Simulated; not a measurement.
# InPt3 (Yixunite) (Pm-3m): notebook, part 2 of 2

## (3) Relaxation of cell and atoms, PBEsol+D4

input.yaml

```yaml
crystal:
  lattice:
    - [3.988, 0.0, 0.0]
    - [0.0, 3.988, 0.0]
    - [0.0, 0.0, 3.988]
  atoms:
    - { symbol: Pt, position: [0.5, 0.0, 0.5] }
    - { symbol: Pt, position: [0.0, 0.5, 0.5] }
    - { symbol: Pt, position: [0.5, 0.5, 0.0] }
    - { symbol: In, position: [0.0, 0.0, 0.0] }
hamiltonian:
  xc: pbesol
  pseudopotentials: { kind: paw }
  dispersion: d4
kpoints:
  mp_grid: { grid: [7, 7, 7] }
scf:
  occupations: { method: fermi_dirac, width: 0.05 }
output:
  forces: true
  stress: true
  eigenvalues: true
relax:
  f_tol: 0.01
  max_steps: 40
  cell: { stress_tol: 0.05 }
```

Potentials or basis: built-in PAW.

Launch:

```bash
dft run input.yaml --threads 2 --pin off --max-ram 5632MiB --backend cpu --events-out ev --progress --plain --runs-dir out
```

The program printed:

```text
Warning: RAYON_NUM_THREADS=2 ignored (pool sized by the plan → 2); use --threads N
Engine: dft, aarch64-unknown-linux-gnu
Pseudopotentials: kind: paw
Pseudopotential: Pt, paw, valence charge 18, recommended cutoff 420 eV (normal), Pt.paw
Pseudopotential: In, paw, valence charge 13, recommended cutoff 420 eV (normal), In.paw
Functional definition: PBEsol
  exchange = pbesol_x
  correlation = pbesol_c
Crystal: 4 atoms, lattice volume = 63.426 Å³
Basis set: ecut = 420 eV, 1237 PW (Γ), exchange–correlation on 54×54×54 points (8 copies of the dense FFT grid, shifted against one another)
Bands: 41, of which v1, the nominal top of the filled ones, is band 34 counted from 1 (33 counted from 0)
Symmetry: 48 space group operations
Space group: Pm-3m (ITA 221), of the structure as read, at distance tolerance 4.0e-5 Å
k-points: 20 of 343
Non-local potential: Pt, projectors of the file, l = 0: 3, l = 1: 2, l = 2: 2, l = 3: 1
Non-local potential: In, projectors of the file, l = 0: 2, l = 1: 2, l = 2: 2, l = 3: 2
PAW form: soft (Blöchl's): semilocal exchange-correlation on the pseudo side does not see the compensation charge
PAW frozen core: Pt, regenerated for the run's functional, and the local potential with it (the file was generated under x = pbe(κ = 0.804, μ = 0.2195149727645171), c = pbe(β = 0.06672455060314922))
PAW frozen core: In, regenerated for the run's functional, and the local potential with it (the file was generated under x = pbe(κ = 0.804, μ = 0.2195149727645171), c = pbe(β = 0.06672455060314922))
PAW one-centre angular grid: Pt, 590 points (default); XC on 64 Gauss nodes
PAW one-centre angular grid: In, 590 points (default); XC on 64 Gauss nodes
Initial density: superposition of atomic densities (neutral atoms: chi_scale 0, normalization atom), corrected by the library's trained network
Initial wavefunctions: pseudopotential atomic-orbital guess
Functional: x = pbesol(κ = 0.804, μ = 0.12345679012345678), c = pbesol(β = 0.046)
SCF iter   1: F=—  HF=-42680.008841 eV  |F-HF|=—  |Δ(HF+E_count)|=         —  Δρ=1.06e-2  dr2=7.74e-2  ethr=1.77e-3  ⟨swp⟩=6.2  Hψ=3021  notcnv=0  defer=2
preconditioner: auto → Kerker (q_TF=auto, 2.753 Å⁻¹)  [metal: Δε(μ)=0.048 eV  Ē_g=11.670 eV  σ=0.050 eV  W_gap=0.23  n_scr=26 (ndim 8)  ℏωp=30.6 eV  f_vac=0.000  D(μ)=3.31/eV (n_scr^D=26)]
SCF iter   2: F=—  HF=-42679.996005 eV  |F-HF|=—  |Δ(HF+E_count)|=   1.28e-2  Δρ=5.07e-3  dr2=2.01e-2  ethr=1.16e-4  ⟨swp⟩=1.9  Hψ=1012  notcnv=0  defer=24
SCF iter   3: F=—  HF=-42679.991447 eV  |F-HF|=—  |Δ(HF+E_count)|=   4.56e-3  Δρ=9.10e-4  dr2=6.02e-4  ethr=3.00e-5  ⟨swp⟩=2.0  Hψ=1029  notcnv=0  defer=24
SCF iter   4: F=—  HF=-42679.991310 eV  |F-HF|=—  |Δ(HF+E_count)|=   1.38e-4  Δρ=1.76e-4  dr2=4.24e-5  ethr=8.99e-7  ⟨swp⟩=2.6  Hψ=1252  notcnv=0  defer=24
SCF iter   5: F=—  HF=-42679.991321 eV  |F-HF|=—  |Δ(HF+E_count)|=   1.15e-5  Δρ=5.70e-5  dr2=1.76e-6  ethr=6.32e-8  ⟨swp⟩=2.2  Hψ=1122  notcnv=0  defer=24
SCF iter   6: F=—  HF=-42679.991321 eV  |F-HF|=—  |Δ(HF+E_count)|=   6.50e-7  Δρ=1.54e-5  dr2=2.01e-7  ethr=2.62e-9  ⟨swp⟩=2.0  Hψ=1038  notcnv=0  defer=24
SCF iter   7: F=-42679.991321 eV  HF=-42679.991321 eV  |F-HF|=3.38e-9  |Δ(HF+E_count)|=   5.94e-8  Δρ=4.35e-6  dr2=1.08e-8  ethr=1.49e-10  ⟨swp⟩=8.3  Hψ=3240  notcnv=0
SCF 1 converged in 7 iterations: F = -42679.991321 eV  dr2 = 1.08e-8
[... 57 lines left out ...]
SCF iter   7: F=-42679.998137 eV  HF=-42679.998137 eV  |F-HF|=7.28e-12  |Δ(HF+E_count)|=  7.28e-12  Δρ=2.67e-9  dr2=4.86e-15  ethr=1.00e-12  ⟨swp⟩=1.0  Hψ=820  notcnv=0
SCF iter   8: F=-42679.998137 eV  HF=-42679.998137 eV  |F-HF|=7.28e-12  |Δ(HF+E_count)|=  7.28e-12  Δρ=6.26e-10  dr2=3.34e-16  ethr=1.00e-12  ⟨swp⟩=1.2  Hψ=1726  notcnv=0
SCF 5 converged in 8 iterations: F = -42679.998137 eV  dr2 = 3.34e-16
relax step   5: F+E_penalty+E_count = -42679.99813690 eV  Δ(F+E_penalty+E_count) = +3.634e-4 eV  max|allowed force component| = 5.022e-29 eV/Å  Δτ_max = 0.0000 Å  P = +0.008 GPa  Ω = 62.663 Å³  stress off target by 8.30e-3 GPa  SCF on the basis re-selected at this cell (its energy is not comparable with the rows above)  (8 SCF iters)
basis re-selected at this cell: Δ(F+E_penalty+E_count) = +3.634e-4 eV, ΔP = +0.004 GPa vs the last step (what re-selecting the basis moved, of the pressure what is left beyond the Pulay correction that the steps carried, after the strain that the cell walked since its last selection, with what the two solves' SCF thresholds leave and, on support functions, any second-order correction that the steps lacked; it is no measure of the basis error at this ecutwfc). This SCF's stress stands 8.30e-3 GPa from its target on what of the cell is left free (relax.cell.stress_tol is 5.00e-2 GPa) and its largest allowed force component is 5.02e-29 eV/Å (relax.f_tol is 1.00e-2 eV/Å): within both
SCF converged after 8 iterations
Free energy (F): -42679.998137 eV
Harris-Foulkes:  -42679.998137 eV  (|F-HF|=7.28e-12)
Internal energy: -42679.971268 eV  (E = F + TS)
E sigma→0 (E₀):  -42679.984703 eV
Entropy (-TS):   -0.026869 eV (-6.717 meV/atom)
Fermi energy:    21.126304 eV
--- Per-component energies (eV) ---
  E_band       = -377.847447
  E_kinetic    = 2164.599876
  E_local      = -5442.227031  (includes V_loc(G=0)·N_el)
  E_nonlocal   = 978.767420
  E_hartree    = 2055.946597
  E_xc         = -997.137617
  E_vxc        = -1010.793028  (∫ρ·V_xc dr)
  E_paw        = -32035.892179  (= ΣΔE_a)
  E_vpaw       = -1180.088473  (= ΣTr[D̂ρ^β])
  E_aug_tail   = 0.000596  (compensation charges beyond the density's cutoff)
  E_ewald      = -9403.485131
  E_disp       = -1.640645  (pairwise vdW)
  E_core_change = 1.096846  (= ΣΔE_core)
  E_smearing   = -0.026869  (= −TS)
  E_closure    = -0.000000  (closes the sum)
  Σ components = -42679.998137   (vs F -42679.998137, Δ=0.00e0)
--- Forces (eV/Å), atoms counted from 1 ---
  atom   1  Pt     0.00000000     0.00000000    -0.00000000
  atom   2  Pt    -0.00000000    -0.00000000    -0.00000000
  atom   3  Pt     0.00000000     0.00000000     0.00000000
  atom   4  In    -0.00000000     0.00000000    -0.00000000
  max |Σ_I F_I| component: 8.73e-29 eV/Å
--- Stress (GPa, compression-positive) ---
        0.008298       0.000000       0.000000
        0.000000       0.008298       0.000000
        0.000000       0.000000       0.008298
  P = ⅓ Tr σ = 0.0083 GPa (0.083 kbar)
--- Band table (eV; the first three rows and the last of 20) ---
  k-point 0: bands = ["-77.1303", "-77.1026", "-77.1026", "-31.4656", "-31.4656", "-31.4656", "-31.2889", "-31.2889", "-31.2889", "-31.1856", "-31.1856", "-31.1856", "6.7880", "6.7880", "6.8556", "6.8556", "6.8556", "10.3521", "14.2721", "15.8010", "15.8010", "15.8010", "16.0154", "16.0154", "19.0499", "19.0499", "19.0499", "20.2793", "20.2793", "21.1510", "21.3655", "21.3655", "21.3655", "21.6404", "21.6404", "21.6404", "26.9630", "28.3051", "28.3051", "30.3498", "30.3498"]
  k-point 1: bands = ["-77.1291", "-77.1038", "-77.1026", "-31.4579", "-31.4579", "-31.4525", "-31.2911", "-31.2911", "-31.2895", "-31.2003", "-31.1914", "-31.1914", "6.8027", "6.8176", "6.8592", "6.8691", "6.8691", "10.6014", "14.4273", "15.8366", "15.8652", "15.8933", "15.8933", "16.1993", "18.6927", "18.6927", "18.9599", "19.8836", "20.2607", "20.5614", "20.5834", "20.5834", "20.9265", "21.6411", "22.7964", "22.7964", "26.7990", "28.2143", "29.0337", "30.4184", "30.4184"]
  k-point 2: bands = ["-77.1258", "-77.1070", "-77.1025", "-31.4382", "-31.4382", "-31.4154", "-31.2982", "-31.2982", "-31.2907", "-31.2408", "-31.2045", "-31.2045", "6.8357", "6.8675", "6.8846", "6.9001", "6.9001", "11.3300", "14.7019", "15.4055", "15.9234", "16.1258", "16.1258", "16.7182", "18.1261", "18.1261", "18.7536", "18.7607", "19.6398", "19.7608", "19.7608", "20.0426", "20.4728", "21.6425", "24.4501", "24.4501", "25.8776", "27.9964", "29.6541", "29.6541", "30.3624"]
  k-point 19: bands = ["-77.1127", "-77.1113", "-77.1113", "-31.5481", "-31.4260", "-31.4248", "-31.4248", "-31.2137", "-31.2137", "-31.1965", "-31.1957", "-31.1957", "6.8035", "6.8035", "6.8045", "7.0084", "7.0084", "13.1875", "15.0053", "15.2942", "15.2942", "17.3797", "17.3797", "17.5797", "17.9154", "18.3495", "18.3495", "19.1829", "19.1829", "19.2392", "19.8062", "19.8062", "20.7245", "21.2097", "21.4542", "21.4542", "24.6896", "25.5465", "25.5465", "26.4767", "34.7876"]
--- Relaxed structure (4 steps of the walk, 3 accepted, 1 SCFs on fresh bases) ---
  F+E_penalty+E_count = -42679.99813690 eV   max|allowed force component| = 5.022e-29 eV/Å   (the final SCF, on the basis selected at the relaxed cell)
  cell:  # Å, volume = 62.6625 Å³
    - [3.9719398923776557, -5.537048590113303e-34, 2.5679065925163143e-34]
    - [-5.537048590113303e-34, 3.9719398923776557, 0.0]
    - [-6.419766481290786e-35, 0.0, 3.9719398923776557]
  atoms:
    - { symbol: Pt, position: [0.49999999999999994, 6.489472716103851e-48, 0.49999999999999994] }
    - { symbol: Pt, position: [-2.5164079745518022e-48, 0.49999999999999994, 0.49999999999999994] }
    - { symbol: Pt, position: [0.49999999999999994, 0.49999999999999994, 7.494432247098517e-48] }
    - { symbol: In, position: [-2.3793056894321227e-47, -3.58513273717482e-48, -3.4886236804413007e-48] }
```

Wall time 8.3 s (2 threads of Arm Neoverse V2, shared host); peak memory 0.37 GiB.

What came out:

| Quantity | Value |
| --- | --- |
| Free energy | -42679.9981 eV |
| Relaxed volume | 15.67 Å³/atom |
| Relaxed cell | a = 3.972 Å, b = 3.972 Å, c = 3.972 Å, α = 90.00°, β = 90.00°, γ = 90.00° |
| Space group after relaxing (to 0.05 Å) | Pm-3m (No. 221) |
| Energy gained by relaxing | 1.7 meV/atom |
| Ionic steps | 4 |
| Pressure after relaxing | 0.0 GPa |
| Band gap on the k mesh | none (metal or under the smearing width) |

Step by step:
| step | energy change (eV) | largest force (eV/Å) | volume (Å³) |
| --- | --- | --- | --- |
| 1 | 0.0000 | 0.0000 | 63.43 |
| 2 | -0.0071 | 0.0000 | 62.71 |
| 3 | -0.0072 | 0.0000 | 62.66 |
| 4 | -0.0068 | 0.0000 | 62.66 |

Final structure:
```
CELL_PARAMETERS angstrom
3.97194 0.00000 0.00000
0.00000 3.97194 0.00000
0.00000 0.00000 3.97194
ATOMIC_POSITIONS crystal
Pt 0.50000 0.00000 0.50000
Pt 0.00000 0.50000 0.50000
Pt 0.50000 0.50000 0.00000
In 0.00000 0.00000 0.00000
```

Levels at points of the mesh, in eV from the Fermi level:
```tsv
k point	band 30	band 31	band 32	band 33	band 34	band 35	band 36	band 37
(0.00, 0.00, 0.00)	0.02	0.24	0.24	0.24	0.51	0.51	0.51	5.84
```

Caveat: the plane-wave basis is chosen anew once the cell has moved, so the energies of steps on either side of that aren't comparable; pairwise dispersion overbinds metals, which lowers pressure and volume; the PAW data sets come from PBE, with cores solved anew for the run's functional, which leaves a small shift of forces and pressure. The run has no spin-orbit coupling, so splittings on Pt are missing.
